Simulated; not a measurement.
# LaC2: stress in a strained cell, part 2 of 2

LaC2 is deformed so: equal xx and yy strain of -1 %. What stress and forces result, by LAPW, PAW and all-electron datasets made for the crystal?

DFT PBEsol; a database cell (COD). «Crystal datasets» are all-electron PAW datasets made for this crystal.

## 5. All-electron PAW on datasets made for the crystal

File input.yaml:

```yaml
crystal:
  lattice:
    - [-1.94733, 1.94733, 3.286]
    - [1.94733, -1.94733, 3.286]
    - [1.94733, 1.94733, -3.286]
  atoms:
    - { symbol: La, position: [0.0, 0.0, 0.0] }
    - { symbol: C, position: [0.403, 0.403, 0.0] }
    - { symbol: C, position: [0.597, 0.597, 0.0] }
kpoints:
  mp_grid: { grid: [15, 15, 15] }
scf:
  occupations: { method: fermi_dirac, width: 0.05 }
hamiltonian:
  xc: pbesol
  pseudopotentials: { kind: all_electron, datasets: crystal }
output:
  forces: true
  stress: true
  eigenvalues: true
  efg: { contact_densities: true }
```

On the command line:

```
$ dft run input.yaml --threads 1 --pin off --max-ram 4096MiB --backend cpu --events-out ev --progress --plain --runs-dir out
```

The log of the run:

```text
hamiltonian.pseudopotentials.datasets: crystal makes datasets for this crystal and solves the spheres of its atoms anew in each pass: cutoff 840.0 eV, the density's 3360.0 eV; for an error of 0.50 meV an atom under PBE, 1.5 meV for the cell; an energy difference from a run of another recipe may be off by several times the error for the cell, under r2SCAN by more, where some 0.1 meV an atom stays at smaller errors; C in spheres of 0.635 Å, 4 of its electrons in bands; La in spheres of 1.376 Å, 11 of its electrons in bands
La: output.efg is read without spin–orbit coupling, which moves field gradients at and beside such atoms by some per cent and up to a factor of two; PAW files take it under magnetization.noncollinear and magnetization.spin_orbit
Engine: dft
Pseudopotentials: kind: all_electron
Pseudopotential: La, paw, valence charge 11, recommended cutoff 840 eV (normal), Koelling and Harmon's equation, gaussian nucleus
Pseudopotential: C, paw, valence charge 4, recommended cutoff 840 eV (normal), Koelling and Harmon's equation, gaussian nucleus
Functional definition: PBEsol
  exchange = pbesol_x
  correlation = pbesol_c
Crystal: 3 atoms, lattice volume = 49.843 Å³
Basis set: ecut = 840 eV, 2751 PW (Γ), exchange–correlation on 90×90×90 points (8 copies of the dense FFT grid, shifted against one another)
Bands: 14, of which v1, the nominal top of the filled ones, is band 10 counted from 1 (9 counted from 0)
Symmetry: 16 space group operations
Space group: I4/mmm (ITA 139), of the structure as read, at distance tolerance 3.7e-5 Å
k-points: 288 of 3375
Non-local potential: La, projectors of the file, l = 0: 2, l = 1: 2, l = 2: 1, l = 3: 2
Non-local potential: C, projectors of the file, l = 0: 1, l = 1: 1
PAW form: soft (Blöchl's): semilocal exchange-correlation on the pseudo side does not see the compensation charge
PAW one-centre angular grid: La, 590 points (default); XC on its mesh's 1849 points in the sphere
PAW one-centre angular grid: C, 110 points (default); XC on its mesh's 1819 points in the sphere
Initial density: superposition of atomic densities (neutral atoms: chi_scale 0, normalization atom)
Initial wavefunctions: pseudopotential atomic-orbital guess
Functional: x = pbesol(κ = 0.804, μ = 0.12345679012345678), c = pbesol(β = 0.046)
iter 1 solved again at ethr=4.15e-2 eV; its pass at ethr=1.00e-1 eV (dr2=7.88e0 eV) is discarded
SCF iter   1: F=—  HF=-233087.554368 eV  |F-HF|=—  |Δ(HF+E_count)|=         —  Δρ=1.06e-1  dr2=8.11e0  ethr=4.15e-2  ⟨swp⟩=2.2  Hψ=25761  notcnv=0
preconditioner: auto → Kerker (q_TF=auto, 2.323 Å⁻¹)  [metal: Δε(μ)=0.022 eV  Ē_g=12.618 eV  σ=0.050 eV  W_gap=0.11  n_scr=14 (ndim 8)  ℏωp=21.7 eV  f_vac=0.000  D(μ)=0.89/eV (n_scr^D=0)]
SCF iter   2: F=—  HF=-233085.361330 eV  |F-HF|=—  |Δ(HF+E_count)|=    2.19e0  Δρ=5.14e-2  dr2=1.91e0  ethr=4.15e-2  ⟨swp⟩=3.7  Hψ=8959  notcnv=0  defer=55
iter 3 solved again at ethr=8.85e-4 eV; its pass at ethr=1.01e-2 eV (dr2=1.68e-1 eV) is discarded
SCF iter   3: F=—  HF=-233085.053205 eV  |F-HF|=—  |Δ(HF+E_count)|=   3.08e-1  Δρ=2.00e-2  dr2=1.69e-1  ethr=8.85e-4  ⟨swp⟩=4.4  Hψ=24981  notcnv=1  defer=174
SCF iter   4: F=—  HF=-233085.035677 eV  |F-HF|=—  |Δ(HF+E_count)|=   1.75e-2  Δρ=9.09e-3  dr2=7.75e-2  ethr=8.85e-4  ⟨swp⟩=5.9  Hψ=14156  notcnv=0  defer=87
SCF iter   5: F=—  HF=-233085.022294 eV  |F-HF|=—  |Δ(HF+E_count)|=   1.34e-2  Δρ=6.25e-3  dr2=3.62e-2  ethr=4.08e-4  ⟨swp⟩=2.3  Hψ=8154  notcnv=0  defer=36
SCF iter   6: F=—  HF=-233085.015748 eV  |F-HF|=—  |Δ(HF+E_count)|=   6.55e-3  Δρ=9.44e-4  dr2=8.11e-4  ethr=1.90e-4  ⟨swp⟩=4.7  Hψ=11427  notcnv=0  defer=90
SCF iter   7: F=—  HF=-233085.016050 eV  |F-HF|=—  |Δ(HF+E_count)|=   3.02e-4  Δρ=1.55e-4  dr2=1.38e-5  ethr=4.27e-6  ⟨swp⟩=4.9  Hψ=14089  notcnv=0  defer=90
SCF iter   8: F=—  HF=-233085.016063 eV  |F-HF|=—  |Δ(HF+E_count)|=   1.29e-5  Δρ=6.49e-5  dr2=2.97e-6  ethr=7.24e-8  ⟨swp⟩=4.8  Hψ=11119  notcnv=0  defer=46
SCF iter   9: F=—  HF=-233085.016062 eV  |F-HF|=—  |Δ(HF+E_count)|=   2.36e-7  Δρ=3.16e-5  dr2=8.64e-7  ethr=1.56e-8  ⟨swp⟩=3.4  Hψ=7439  notcnv=0  defer=35
SCF iter  10: F=-233085.016062 eV  HF=-233085.016062 eV  |F-HF|=2.70e-8  |Δ(HF+E_count)|=   1.09e-7  Δρ=6.65e-6  dr2=3.62e-8  ethr=4.55e-9  ⟨swp⟩=4.1  Hψ=8992  notcnv=0  defer=31
3 of the run's printed levels, from -19.47 eV on, may lie off, as they stand: their residual norms reach 0.0014 eV (residual_norms_ev in the JSON report holds each one's)
SCF 1 converged in 10 iterations: F = -233085.016062 eV  dr2 = 3.62e-8
  Residual-converged pass: ⟨swp⟩=6.2  Hψ=15794  notcnv=0  max |occ|·‖R‖ = 6.4e-6 eV (tolerance 6.5e-6 eV)  dr2=2.30e-8  dr2_onsite=5.41e-9  max |Δocc| = 1.5e-8
SCF converged after 10 iterations
Free energy (F): -233085.016062 eV
Harris-Foulkes:  -233085.016062 eV  (|F-HF|=2.70e-8)
Internal energy: -233085.007524 eV  (E = F + TS)
E sigma→0 (E₀):  -233085.011793 eV
Entropy (-TS):   -0.008538 eV (-2.846 meV/atom)
Past the cutoff: the bands carry plane waves up to 1.75 times it, of which those up to 1.5 times it add -0.000041 eV an atom, each by itself; the spheres take 0.000057 eV an atom off the energy for waves past 1.75 times it
By the cutoff:   a pressure is off by up to 0.005 GPa (1.2 times the spheres' own share and the shells' term, over an atom's volume, and 0.004 GPa: a bound that held against runs at twice the plane waves)
Past the cutoffs: a stress includes 0.0003 GPa for waves and charges beyond them, in addition to the slope of what the spheres take
In the spheres:  the bands' charges fall short by 9.3e-7 e at most (sound up to 1e-3)
Fermi energy:    12.870135 eV
--- Per-component energies (eV) ---
  The terms above E_closure are by the made datasets' own strengths, without shells solved beside the bands.
--- Forces (eV/Å), atoms counted from 1 ---
  atom   1  La     0.00000000    -0.00000000     0.00000000
  atom   2  C      0.00000000     0.00000000    -1.28643438
  atom   3  C     -0.00000000    -0.00000000     1.28643438
  max |Σ_I F_I| component: 2.22e-16 eV/Å
--- Stress (GPa, compression-positive) ---
       -0.333253       0.000000       0.000000
        0.000000      -0.333253      -0.000000
        0.000000      -0.000000       2.266618
  P = ⅓ Tr σ = 0.5334 GPa (5.334 kbar)
--- PAW observables at the nuclei: V_zz in 10²¹ V/m², potentials from the cell's mean, atoms counted from 1 ---
  atom   1  La V_zz =   -14.977871   η = 0.0000   by run symmetry: allowed
            electrostatic potential = -9873.484405 V   contact ρ = 2243565.764317 e/Å³
  atom   2  C  V_zz =    -6.207217   η = 0.0000   by run symmetry: allowed
            electrostatic potential = -418.600573 V   contact ρ = 863.456324 e/Å³
  atom   3  C  V_zz =    -6.207217   η = 0.0000   by run symmetry: allowed
            electrostatic potential = -418.600573 V   contact ρ = 863.456324 e/Å³
--- Band table (eV; the first three rows and the last of 288) ---
  k-point 0: bands = ["-19.5108", "-3.0213", "-3.0213", "-2.8822", "-1.9880", "7.9961", "8.0171", "9.6113", "9.6113", "12.8220", "12.8220", "13.3359", "14.8116"]
  k-point 1: bands = ["-19.5048", "-3.2344", "-3.0449", "-2.8916", "-1.7450", "7.9530", "8.0284", "9.3553", "9.5888", "12.6471", "13.0163", "13.5127", "14.9052"]
  k-point 2: bands = ["-19.4879", "-3.5813", "-3.1110", "-2.9183", "-1.3417", "7.8581", "8.0136", "8.9119", "9.5481", "12.2405", "13.5328", "13.9726", "15.0889"]
  k-point 287: bands = ["-19.4427", "-3.6472", "-3.2967", "-3.1806", "-1.8005", "7.5113", "9.3428", "9.3870", "10.2233", "12.2075", "15.2131", "15.2372", "15.2848"]
```

It took 2 min on 1 thread of Intel Xeon Platinum 8488C (Sapphire Rapids), shared host; peak memory 2.8 GiB.

Result: pressure 0.53 GPa; largest force 1.286 eV/Å; Vzz La1 -14.98 (η = 0.00), C2 -6.21 (η = 0.00) (10²¹ V/m²).

## 6. Side by side

Stress (GPa, compression positive):

| method | xx | yy | zz | yz | xz | xy |
| --- | --- | --- | --- | --- | --- | --- |
| LAPW | -0.33 | -0.33 | 2.27 | 0.00 | 0.00 | 0.00 |
| PAW | -0.37 | -0.37 | 2.29 | 0.00 | 0.00 | 0.00 |
| crystal datasets | -0.33 | -0.33 | 2.27 | 0.00 | 0.00 | 0.00 |

Forces (eV/Å):

| atom | LAPW x | LAPW y | LAPW z | PAW x | PAW y | PAW z | crystal datasets x | crystal datasets y | crystal datasets z |
| --- | --- | --- | --- | --- | --- | --- | --- | --- | --- |
| La1 | 0.000 | 0.000 | 0.000 | 0.000 | 0.000 | 0.000 | 0.000 | 0.000 | 0.000 |
| C2 | 0.000 | 0.000 | -1.286 | 0.000 | 0.000 | -1.300 | 0.000 | 0.000 | -1.286 |
| C3 | 0.000 | 0.000 | 1.286 | 0.000 | 0.000 | 1.300 | 0.000 | 0.000 | 1.286 |

| method | pressure (GPa) | largest force (eV/Å) | Vzz La1 (10²¹ V/m²) | Vzz C2 (10²¹ V/m²) | SCF cycles, all passes |
| --- | --- | --- | --- | --- | --- |
| LAPW | 0.53 | 1.286 | – | – | 9 |
| PAW | 0.52 | 1.300 | -14.79 | -6.04 | 6 |
| crystal datasets | 0.53 | 1.286 | -14.98 | -6.21 | 10 |

## 7. Summary of results

This closing draws on all 2 parts.

| quantity | value |
| --- | --- |
| pressure | LAPW 0.53, PAW 0.52, crystal datasets 0.53 GPa |
| largest shear or deviatoric stress (LAPW) | 1.73 GPa |

**Reading.** The largest part of the stress beyond the pressure is 1.73 GPa in size, in the zz component; the atoms are carried along and not relaxed. No run of the undeformed cell stands beside it, so the pressure holds what the given cell had before the change. PAW: stress within 0.04 GPa of LAPW, forces within 14 meV/Å. Crystal datasets: stress within 0.01 GPa of LAPW, forces within 1 meV/Å. Spin-orbit coupling is left out, though the cell holds La; in elements this heavy it can shift bands and gaps by tenths of an eV.
